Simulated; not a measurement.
Crystal: LuNi2B2C.

```
CELL_PARAMETERS angstrom
-1.73301 1.73301 5.27319
1.73301 -1.73301 5.27319
1.73301 1.73301 -5.27319
ATOMIC_POSITIONS crystal
Lu 0.00000 0.00000 0.00000
Ni 0.25000 0.75000 0.50000
Ni 0.75000 0.25000 0.50000
C 0.50000 0.50000 0.00000
B 0.64098 0.64098 0.00000
B 0.35902 0.35902 0.00000
```

The cell is a database's computed one.

Base run:

| Quantity | Value |
| --- | --- |
| Program | unnamed code |
| Functional | PBE |
| Potentials or basis | built-in PAW |
| Cutoff | 420 eV (not typed: the program's choice for these potentials) |
| k mesh | 9 × 9 × 9 |
| Occupations | fermi-dirac, width 0.05 eV |
| Spin | collinear spin, ferromagnetic start |
| Starting moments | [0.0, 0.75, 0.75, 0.0, 0.0, 0.0] μB |
| Fixed moment | 1.5 μB |

Its results: pressure 2.3 GPa; site moments Lu +0.07; Ni +0.43; C +0.05; B +0.03 μB; largest force 0.184 eV/Å.

Q: After a change of settings the same cell gave: pressure 1.5 GPa; site moments Lu +0.04; Ni +0.30; C +0.02; B +0.02 μB; largest force 0.022 eV/Å. Which change was it?
A. fixed moment from 1.5 μB to 3 μB; moments at the start from [0.0, 0.75, 0.75, 0.0, 0.0, 0.0] to [0.0, 1.5, 1.5, 0.0, 0.0, 0.0]
B. fixed moment from 1.5 μB to 4 μB; moments at the start from [0.0, 0.75, 0.75, 0.0, 0.0, 0.0] to [0.0, 2.0, 2.0, 0.0, 0.0, 0.0]
C. fixed moment from 1.5 μB to 2.5 μB; moments at the start from [0.0, 0.75, 0.75, 0.0, 0.0, 0.0] to [0.0, 1.25, 1.25, 0.0, 0.0, 0.0]
D. fixed moment from 1.5 μB to 1 μB; moments at the start from [0.0, 0.75, 0.75, 0.0, 0.0, 0.0] to [0.0, 0.5, 0.5, 0.0, 0.0, 0.0]

A: D.

Caveats: the total moment is fixed, so each spin has its own Fermi level; the thresholds are loose for stress.

Time and hardware: 6 timed runs behind this (PBE single point; inputs of 6 atoms) needed 18 to 28 s of wall time each (median 23 s), on 2 threads of Arm Neoverse V2. Launch command: `dft run input.yaml --threads 2 --pin off --max-ram 5632MiB --backend cpu --events-out ev --progress --plain --runs-dir out`. The hosts were shared, so the times are rough. The program was a development build.
